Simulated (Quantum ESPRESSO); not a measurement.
# CdO2 (P-3m1) in Quantum ESPRESSO: further runs, part 2 of 2

Quantum ESPRESSO 7.5.

**3. Single point, LDA, 13.60 Å³/atom**

Input file pw.in:

```
&CONTROL
  calculation = 'scf'
  prefix = 'pwscf'
  outdir = './tmp'
  pseudo_dir = './pseudo'
  tprnfor = .true.
  tstress = .true.
  disk_io = 'nowf'
/
&SYSTEM
  ibrav = 0
  nat = 3
  ntyp = 2
  ecutwfc = 45
  ecutrho = 360
  nbnd = 19
  occupations = 'smearing'
  smearing = 'fd'
  degauss = 0.00367493
/
&ELECTRONS
  conv_thr = 6d-10
  electron_maxstep = 120
  mixing_beta = 0.5
/
ATOMIC_SPECIES
Cd   112.4140 cd_lda_v1.uspp.F.UPF
O     15.9990 o_lda_v1.2.uspp.F.UPF
CELL_PARAMETERS angstrom
   3.4052662036    0.0000000000    0.0000000000
  -1.7026331018    2.9490470388    0.0000000000
   0.0000000000    0.0000000000    4.0633976275
ATOMIC_POSITIONS crystal
Cd     0.0000000000    0.0000000000    0.0000000000
O      0.3333333333    0.6666666667    0.2442190000
O      0.6666666667    0.3333333333    0.7557810000
K_POINTS automatic
9 9 7 0 0 0
```

Potentials or basis: GBRV 1.5 LDA.

Started as:

```sh
$ OMP_NUM_THREADS=1 mpirun -n 2 pw.x -nk 2 -in pw.in > pw.out
```

Hardware: 2 MPI ranks of Arm Neoverse V2, shared host.

It converged, with:

| Item | Value |
| --- | --- |
| Free energy | -2432.3266 eV |
| Pressure | -10.1 GPa |
| Largest force | 0.119 eV/Å |
| Band gap on the k mesh | none (metal or under the smearing width) |

**4. Single point, LDA, 13.89 Å³/atom**

Edit pw.in of step 3 so:

```diff
@@ -29,5 +29,5 @@
 CELL_PARAMETERS angstrom
-   3.4052662036    0.0000000000    0.0000000000
-  -1.7026331018    2.9490470388    0.0000000000
-   0.0000000000    0.0000000000    4.0633976275
+   3.4292477416    0.0000000000    0.0000000000
+  -1.7146238708    2.9698156600    0.0000000000
+   0.0000000000    0.0000000000    4.0920140466
 ATOMIC_POSITIONS crystal
```

Started as:

```sh
$ OMP_NUM_THREADS=1 mpirun -n 2 pw.x -nk 2 -in pw.in > pw.out
```

It converged, with:

| Quantity | Value |
| --- | --- |
| Free energy | -2432.2680 eV |
| Pressure | -11.7 GPa |
| Largest force | 0.238 eV/Å |
| Band gap on the k mesh | none (metal or under the smearing width) |

**5. Single point, LDA, 14.18 Å³/atom**

Edit pw.in of step 4 so:

```diff
@@ -29,5 +29,5 @@
 CELL_PARAMETERS angstrom
-   3.4292477416    0.0000000000    0.0000000000
-  -1.7146238708    2.9698156600    0.0000000000
-   0.0000000000    0.0000000000    4.0920140466
+   3.4528984734    0.0000000000    0.0000000000
+  -1.7264492367    2.9902977946    0.0000000000
+   0.0000000000    0.0000000000    4.1202357249
 ATOMIC_POSITIONS crystal
```

Started as:

```sh
$ OMP_NUM_THREADS=1 mpirun -n 2 pw.x -nk 2 -in pw.in > pw.out
```

Hardware: 2 MPI ranks of Arm Neoverse V2, shared host.

Results (log left out):

* Free energy: -2432.2013 eV
* Pressure: -13.2 GPa
* Largest force: 0.347 eV/Å
* Band gap on the k mesh: none (metal or under the smearing width)

**6. Single point, LDA, 14.47 Å³/atom**

Edit pw.in of step 5 so:

```diff
@@ -29,5 +29,5 @@
 CELL_PARAMETERS angstrom
-   3.4528984734    0.0000000000    0.0000000000
-  -1.7264492367    2.9902977946    0.0000000000
-   0.0000000000    0.0000000000    4.1202357249
+   3.4762295762    0.0000000000    0.0000000000
+  -1.7381147881    3.0105031223    0.0000000000
+   0.0000000000    0.0000000000    4.1480760000
 ATOMIC_POSITIONS crystal
```

Potentials or basis: GBRV 1.5 LDA.

Started as:

```sh
$ OMP_NUM_THREADS=1 mpirun -n 2 pw.x -nk 2 -in pw.in > pw.out
```

Hardware: 2 MPI ranks of Arm Neoverse V2, shared host.

It converged, with:

| Property | Result |
| --- | --- |
| Free energy | -2432.1272 eV |
| Pressure | -14.4 GPa |
| Largest force | 0.447 eV/Å |
| Band gap on the k mesh | none (metal or under the smearing width) |

**7. Single point, LDA, 14.76 Å³/atom**

Edit pw.in of step 6 so:

```diff
@@ -29,5 +29,5 @@
 CELL_PARAMETERS angstrom
-   3.4762295762    0.0000000000    0.0000000000
-  -1.7381147881    3.0105031223    0.0000000000
-   0.0000000000    0.0000000000    4.1480760000
+   3.4992516350    0.0000000000    0.0000000000
+  -1.7496258175    3.0304408101    0.0000000000
+   0.0000000000    0.0000000000    4.1755475026
 ATOMIC_POSITIONS crystal
```

Started as:

```sh
$ OMP_NUM_THREADS=1 mpirun -n 2 pw.x -nk 2 -in pw.in > pw.out
```

The run converged. Its results:

```
Free energy            : -2432.0471 eV
Pressure               : -15.4 GPa
Largest force          : 0.539 eV/Å
Band gap on the k mesh : none (metal or under the smearing width)
```

**8. Single point, LDA, 15.05 Å³/atom**

Edit pw.in of step 7 so:

```diff
@@ -29,5 +29,5 @@
 CELL_PARAMETERS angstrom
-   3.4992516350    0.0000000000    0.0000000000
-  -1.7496258175    3.0304408101    0.0000000000
-   0.0000000000    0.0000000000    4.1755475026
+   3.5219746850    0.0000000000    0.0000000000
+  -1.7609873425    3.0501195486    0.0000000000
+   0.0000000000    0.0000000000    4.2026622072
 ATOMIC_POSITIONS crystal
```

Started as:

```sh
$ OMP_NUM_THREADS=1 mpirun -n 2 pw.x -nk 2 -in pw.in > pw.out
```

It converged, with:

```
Free energy            : -2431.9618 eV
Pressure               : -16.3 GPa
Largest force          : 0.624 eV/Å
Band gap on the k mesh : none (metal or under the smearing width)
```

**9. Single point, LDA, 15.34 Å³/atom**

Edit pw.in of step 8 so:

```diff
@@ -29,5 +29,5 @@
 CELL_PARAMETERS angstrom
-   3.5219746850    0.0000000000    0.0000000000
-  -1.7609873425    3.0501195486    0.0000000000
-   0.0000000000    0.0000000000    4.2026622072
+   3.5444082496    0.0000000000    0.0000000000
+  -1.7722041248    3.0695475854    0.0000000000
+   0.0000000000    0.0000000000    4.2294314780
 ATOMIC_POSITIONS crystal
```

Potentials or basis: GBRV 1.5 LDA.

Started as:

```sh
$ OMP_NUM_THREADS=1 mpirun -n 2 pw.x -nk 2 -in pw.in > pw.out
```

Results (log left out):

```yaml
Free_energy: -2431.8720 eV
Pressure: -17.1 GPa
Largest_force: 0.703 eV/Å
Band_gap_on_the_k_mesh: none (metal or under the smearing width)
```

**10. Equation of state, LDA**

This step only gathers the single runs of the series.

What came out:

| Quantity | Value |
| --- | --- |
| Equilibrium volume | 12.41 Å³/atom (rough: see the caveat) |
| Bulk modulus at fixed shape and positions | 137 GPa (rough) |

Energy against volume, from the lowest point:
```
volume (Å³/atom)  energy (meV/atom)
          13.602               0.00
          13.891              19.54
          14.181              41.79
          14.470              66.48
          14.760              93.19
          15.049             121.60
          15.338             151.55
```

Caveat: the minimum lies near or beyond the end of the volumes run; the cell was scaled at fixed shape and fractional positions, which overstates the stiffness of a crystal with free parameters, most of all of layers and chains.

**11. The reference run**

An earlier run on the cell as given: functional PBEsol; potentials or basis GBRV 1.5 PBEsol; cutoff 612 eV; density cutoff 4898 eV; k mesh 9 × 9 × 7; occupations fermi-dirac, width 0.05 eV; no spin polarisation.

* Pressure: -10.1 GPa
* Largest force: 0.273 eV/Å
* Band gap on the k mesh: none (metal or under the smearing width)

**12. Overview**

| task | level | potentials or basis | form of the LDA correlation | gap on the mesh (eV) | pressure (GPa) | largest force (eV/Å) |
| --- | --- | --- | --- | --- | --- | --- |
| band structure | PBEsol | GBRV 1.5 PBEsol | - | none | -10.1 | 0.27 |
| equation of state | LDA | GBRV 1.5 LDA | PZ81 | - | - | - |
| single point | PBEsol | GBRV 1.5 PBEsol | - | none | -10.1 | 0.27 |

Alike in all rows: no spin polarisation; cell as given; k mesh 9 × 9 × 7; cutoff (eV) 612; smearing fermi-dirac 0.05 eV.

Caveats: the minimum lies near or beyond the end of the volumes run (some runs); the cell was scaled at fixed shape and fractional positions, which overstates the stiffness of a crystal with free parameters, most of all of layers and chains (some runs).

Total energies depend on the potentials used, so only differences within one code and one set of settings carry meaning.
